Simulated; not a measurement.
Runs of the program on ZnPt. Symmetry: P4/mmm, No. 123, tetragonal system. Conventional cell: a = 2.864 Å, b = 2.864 Å, c = 3.510 Å, α = 90.00°, β = 90.00°, γ = 90.00°. Pt (site symmetry 4/mmm) has 8 Zn at 2.68 Å and 4 Pt at 2.86 Å as nearest neighbours. Zn (site symmetry 4/mmm) has 8 Pt at 2.68 Å and 4 Zn at 2.86 Å as nearest neighbours.

```tsv
level	gap on the mesh (eV)	pressure (GPa)	relaxed volume (Å³/atom)
PBEsol+D3(BJ)-ATM	none	0.0	13.64
PBEsol+D3(BJ)	none	0.0	(a)
PBEsol	none	0.0	13.95
PBEsol+D4	none	0.0	13.71
```

Alike in all rows: task relaxation of cell and atoms; potentials or basis built-in PAW; no spin polarisation; cell relaxed; k mesh 9 × 9 × 8; cutoff (eV) 420; smearing fermi-dirac 0.05 eV.

Question: Fill in the values left out.

Answer: (a) 13.50.

Caveats: the plane-wave basis is chosen anew once the cell has moved, so the energies of steps on either side of that aren't comparable; the PAW data sets come from PBE, with cores solved anew for the run's functional, which leaves a small shift of forces and pressure; pairwise dispersion overbinds metals, which lowers pressure and volume (some runs).

A k mesh can miss the band edges, and the runs leave out spin-orbit coupling on Pt.

A gap of «none» marks a metal or a gap under the smearing width.

Cost: 4 timed runs behind this (inputs of 2 atoms) took 7.8 to 9.4 s of wall time each, on 2 threads of Arm Neoverse V1. Of these: PBEsol cell relaxation, 7.8 s; PBEsol+D3(BJ) cell relaxation, 8 s; PBEsol+D4 cell relaxation, 9 s. The times give a sense of scale, and aren't a controlled comparison. The hosts were shared, so the times are rough. The program was a development build.
